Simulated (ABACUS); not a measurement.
Input of an ABACUS 3.10.1 run:

run_abacus.py

```python
"""ABACUS run from a structure file: ASE reads it, the script writes STRU, KPT and INPUT."""
import re
import subprocess
from ase.io import read
from ase.units import Bohr

atoms = read("POSCAR")
atoms = atoms[(-atoms.numbers).argsort(kind="stable")]  # ABACUS lists atoms element by element
pseudo = {'Ti': 'Ti_ONCV_PBE-1.2.upf', 'Na': 'Na_ONCV_PBE-1.2.upf', 'O': 'O_ONCV_PBE-1.2.upf'}
orbital = {'Ti': 'Ti_confined-atom_7au_3s2p2d1f.orb', 'Na': 'Na_confined-atom_9au_3s2p1d.orb', 'O': 'O_confined-atom_6au_2s2p1d.orb'}
magmoms = None
kmesh = [5, 5, 5]
params = {
    'suffix': 'NaTiO2',
    'calculation': 'scf',
    'basis_type': 'lcao',
    'pseudo_dir': './',
    'orbital_dir': './',
    'symmetry': -1,
    'dft_functional': 'MGGA_X_R2SCAN+MGGA_C_R2SCAN',
    'ecutwfc': 100,
    'pseudo_rcut': 7,
    'nspin': 1,
    'nbands': 21,
    'ks_solver': 'genelpa',
    'smearing_method': 'fd',
    'smearing_sigma': 0.00367493,
    'scf_thr': 1e-06,
    'scf_nmax': 120,
    'mixing_type': 'broyden',
    'mixing_beta': 0.2,
    'cal_force': 1,
    'cal_stress': 1,
    'mixing_tau': 1,
    'dft_plus_u': 1,
    'orbital_corr': '2 -1 -1',
    'hubbard_u': '4 0 0',
    'mixing_restart': 0.0005,
    'mixing_dmr': 1,
    'out_mul': 1,
    'out_chg': 1,
}

symbols = atoms.get_chemical_symbols()
elements = list(dict.fromkeys(symbols))
lines = ["ATOMIC_SPECIES"] + [f"{e} {atoms.get_masses()[symbols.index(e)]:.4f} {pseudo[e]}" for e in elements]
if orbital:
    lines += ["", "NUMERICAL_ORBITAL"] + [orbital[e] for e in elements]
lines += ["", "LATTICE_CONSTANT", f"{1 / Bohr:.10f}", "", "LATTICE_VECTORS"]
lines += [" ".join(f"{x:.10f}" for x in v) for v in atoms.cell]
lines += ["", "ATOMIC_POSITIONS", "Direct"]
for e in elements:
    lines += ["", e, "0.0", str(symbols.count(e))]
    for i, p in enumerate(atoms.get_scaled_positions(wrap=False)):
        if symbols[i] == e:
            mag = "" if magmoms is None else " mag " + " ".join(str(x) for x in (magmoms[i] if isinstance(magmoms[i], list) else [magmoms[i]]))
            lines.append(" ".join(f"{x:.10f}" for x in p) + " 1 1 1" + mag)
open("STRU", "w").write("\n".join(lines) + "\n")
open("KPT", "w").write("K_POINTS\n0\nGamma\n%d %d %d 0 0 0\n" % tuple(kmesh))
open("INPUT", "w").write("INPUT_PARAMETERS\n" + "".join(f"{k:<20s}{v}\n" for k, v in params.items()))

done = subprocess.run(['mpirun', '-np', '4', 'abacus'])
if done.returncode:
    raise SystemExit(done.returncode)
log = open("OUT.NaTiO2/running_scf.log").read()
print("final energy (eV):", re.findall(r"FINAL_ETOT_IS (\S+)", log))
```

Contents of POSCAR:

```
NaTiO2
1.0
    1.5065914500      0.8698309792      5.3990454898
   -1.5065914500      0.8698309792      5.3990454898
    0.0000000000     -1.7396619584      5.3990454898
Ti Na O
1 1 2
Direct
    0.5000000000      0.5000000000      0.5000000000
    0.0000000000      0.0000000000      0.0000000000
    0.2361963900      0.2361963900      0.2361963900
    0.7638036100      0.7638036100      0.7638036100
```

Potentials or basis: SG15 ONCV 1.2 PBE, DZP LCAO (the cutoffs set its grid).

Run with:

```sh
$ OMP_NUM_THREADS=1 python run_abacus.py > log
```

(1) Predict the band gap on the k mesh.

(2) Predict the Mulliken charges.

(3) Estimate the pressure.

Results:

(1) none (metal or under the smearing width).

(2) Ti +1.31; Na +0.80; O -1.06 e.

(3) 3.6 GPa.

Caveat: the k mesh is coarse (spacing up to 0.49 Å⁻¹), so the values aren't converged; the atomic orbitals were generated for these runs and aren't a published set; the potentials were made for another functional, which shifts forces and pressure; the basis of atomic orbitals isn't converged, which shifts pressures, moduli and gaps; an odd number of electrons without spin polarisation forces a metal; a magnetic or distorted state may lie lower; U without spin polarisation on a metal has little footing.

The r2SCAN+U single point behind this (4 atoms in its input) needed 2.3 min on 4 MPI ranks of Intel Xeon 6975P-C (Granite Rapids). The host was shared, so the time is rough.
